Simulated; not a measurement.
# LaSF: the cost of one run

Method: reference: DFT r2SCAN, plane waves, PAW, scalar-relativistic, no spin polarisation.

1 further run of the same task is left out (it didn't finish).

## Step 1: The structure to begin with

It takes space group P4/nmm (No. 129, tetragonal). The conventional cell has a = 4.050 Å, b = 4.050 Å, c = 6.987 Å, α = 90.00°, β = 90.00°, γ = 90.00°. Around F (site symmetry -4m2) lie 4 La at 2.59 Å. Around La (site symmetry 4mm) lie 4 F at 2.59 Å and 5 S at 2.92 to 2.99 Å. S (site symmetry 4mm) is surrounded by 5 La at 2.92 to 2.99 Å.

Structure file:

```cif
data_structure
_symmetry_space_group_name_H-M 'P 1'
_symmetry_Int_Tables_number 1
_cell_length_a 4.0499
_cell_length_b 4.0499
_cell_length_c 6.9871
_cell_angle_alpha 90.000
_cell_angle_beta 90.000
_cell_angle_gamma 90.000
_cell_volume 114.60
loop_
_atom_site_label
_atom_site_type_symbol
_atom_site_fract_x
_atom_site_fract_y
_atom_site_fract_z
_atom_site_occupancy
F1 F 0.75000 0.25000 0.00000 1
F2 F 0.25000 0.75000 0.00000 1
La1 La 0.25000 0.25000 0.23050 1
La2 La 0.75000 0.75000 0.76950 1
S1 S 0.25000 0.25000 0.64800 1
S2 S 0.75000 0.75000 0.35200 1
```

## Step 2: Baseline

File input.yaml:

```yaml
crystal:
  lattice:
    - [4.04986552, 0.0, 0.0]
    - [0.0, 4.04986552, 0.0]
    - [0.0, 0.0, 6.98706563]
  atoms:
    - { symbol: F, position: [0.75, 0.25, 0.0] }
    - { symbol: F, position: [0.25, 0.75, 0.0] }
    - { symbol: La, position: [0.25, 0.25, 0.2305] }
    - { symbol: La, position: [0.75, 0.75, 0.7695] }
    - { symbol: S, position: [0.25, 0.25, 0.648] }
    - { symbol: S, position: [0.75, 0.75, 0.352] }
  symmetry: { tolerance: 0.0003 }
kpoints:
  mp_grid: { grid: [5, 5, 3], shift: [0, 0, 0] }
magnetization:
  spin_polarized: false
scf:
  occupations: { method: fermi_dirac }
hamiltonian:
  pseudopotentials: { kind: paw }
  xc: r2scan
basis:
  ecutwfc: 500
output:
  forces: true
  stress: true
  eigenvalues: true
relax:
  max_steps: 40
  cell: {}
```

Launch:

```console
dft run input.yaml --threads 1 --pin off --max-ram 2560MiB --backend cpu --events-out ev --progress --plain --runs-dir out
```

What time and memory should one allow on 1 thread of Intel Xeon 6975P-C (Granite Rapids), shared host?

About 23 s, with a peak of 0.65 GiB.
